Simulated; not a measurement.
Input and command of a calculation (plane waves; scalar-relativistic PAW potentials unless the input names others):

```yaml
crystal:
  lattice:
    - [1.2506588681, 0.7220682342, 3.5740624818]
    - [-1.2506588681, 0.7220682342, 3.5740624818]
    - [0.0, -1.4441364684, 3.5740624818]
  atoms:
    - { symbol: B, position: [0.9848473125, 0.9848473125, 0.9848473125] }
    - { symbol: "N", position: [0.3475856875, 0.3475856875, 0.3475856875] }
basis:
  ecutwfc: 420
kpoints:
  mp_grid: { grid: [12, 12, 12] }
hamiltonian:
  xc: pbe
scf:
  occupations: { method: gaussian, width: 2.0 }
  max_iter: 75
output:
  forces: true
  eigenvalues: true
  stress: true
```

```bash
dft run input.yaml --threads 1 --pin off --max-ram 1331MiB --backend cpu --events-out ev --progress --plain --runs-dir out
```

Abridged log:
```
band count auto-derived: 9 (N_el = 8.0; filled up to band 4; 8 by the electrons, moments and atoms)
Pseudopotentials: kind: paw
Pseudopotential: B, paw, valence charge 3, recommended cutoff 420 eV (normal)
Pseudopotential: N, paw, valence charge 5, recommended cutoff 420 eV (normal)
Functional definition: PBE
Crystal: 2 atoms, lattice volume = 19.366 Å³
Basis set: ecut = 420 eV, 377 PW (Γ), FFT grids on a1−a3, a2−a3, a3, exchange–correlation on 36×36×54 points (8 copies of the dense FFT grid, shifted against one another)
Bands: 9, of which v1, the nominal top of the filled ones, is band 4 counted from 1 (3 counted from 0)
Symmetry: 6 space group operations
Space group: R3m (ITA 160), of the structure as read, at distance tolerance 2.7e-5 Å
k-points: 189 of 1728 (time reversal used)
Initial density: superposition of atomic densities (neutral atoms: chi_scale 0, normalization atom), corrected by the library's trained network
Initial wavefunctions: pseudopotential atomic-orbital guess
Functional: x = pbe(κ = 0.804, μ = 0.21951497), c = pbe(β = 0.06672455)
SCF iter   1: F=—  HF=-541.800599 eV  |F-HF|=—  |Δ(HF+E_count)|=         —  Δρ=5.17e-3  dr2=3.57e-3  ethr=1.77e-3  ⟨swp⟩=4.5  Hψ=9671  notcnv=0
SCF iter   2: F=—  HF=-541.800698 eV  |F-HF|=—  |Δ(HF+E_count)|=   9.95e-5  Δρ=2.31e-3  dr2=5.54e-4  ethr=4.47e-5  ⟨swp⟩=1.0  Hψ=3213  notcnv=0
SCF iter   3: F=—  HF=-541.800927 eV  |F-HF|=—  |Δ(HF+E_count)|=   2.29e-4  Δρ=2.66e-4  dr2=7.18e-6  ethr=6.92e-6  ⟨swp⟩=2.4  Hψ=2552  notcnv=0
SCF iter   4: F=—  HF=-541.800944 eV  |F-HF|=—  |Δ(HF+E_count)|=   1.64e-5  Δρ=7.29e-5  dr2=5.43e-7  ethr=8.98e-8  ⟨swp⟩=2.8  Hψ=2694  notcnv=0
SCF iter   5: F=-541.800945 eV  HF=-541.800945 eV  |F-HF|=2.59e-8  |Δ(HF+E_count)|=   1.15e-6  Δρ=1.01e-5  dr2=1.47e-8  ethr=6.79e-9  ⟨swp⟩=2.1  Hψ=2405  notcnv=0
SCF iter   6: F=-541.800945 eV  HF=-541.800945 eV  |F-HF|=6.90e-10  |Δ(HF+E_count)|=   2.99e-8  Δρ=1.38e-6  dr2=3.07e-10  ethr=1.84e-10  ⟨swp⟩=2.2  Hψ=6160  notcnv=0
SCF 1 converged in 6 iterations: F = -541.800945 eV  dr2 = 3.07e-10
SCF converged after 6 iterations
Free energy (F): -541.800945 eV
Harris-Foulkes:  -541.800945 eV  (|F-HF|=6.90e-10)
Internal energy: -541.573910 eV  (E = F + TS)
E sigma→0 (E₀):  -541.687428 eV
Entropy (-TS):   -0.227035 eV (-113.517 meV/atom)
Fermi energy:    5.839598 eV
--- Forces (eV/Å), atoms counted from 1 ---
  atom   1  B      0.00000000     0.00000000     4.03926883
  atom   2  N      0.00000000     0.00000000    -4.03928491
--- Stress (GPa, compression-positive) ---
        2.466163       0.000000       0.000000
        0.000000       2.466163       0.000000
        0.000000       0.000000     -10.494770
  P = ⅓ Tr σ = -1.8541 GPa (-18.541 kbar)
```

Q: Find the fault.

A: The fault is a smearing of electronvolts (scf.occupations: {"method": "gaussian", "width": 0.02} → {"method": "gaussian", "width": 2.0}, the first being the value of the sound run). Setting it back cures it. The run converged all the same, with an energy at zero smearing 36.49 meV/atom above the reference's, pressure -1.85 GPa, largest force 4.039 eV/Å, gap on the mesh 3.65 eV, so convergence alone doesn't show that an input is right. A reference run from the same start on usual settings converged with pressure -2.61 GPa, largest force 4.222 eV/Å, gap on the mesh 3.60 eV.

Of two timed runs behind this (inputs of 2 atoms), the shorter took 7 s of wall time and the longer 7.2 s, on one thread (processor not recorded). Among them: PBE single point, 7 s. The program was a development build.
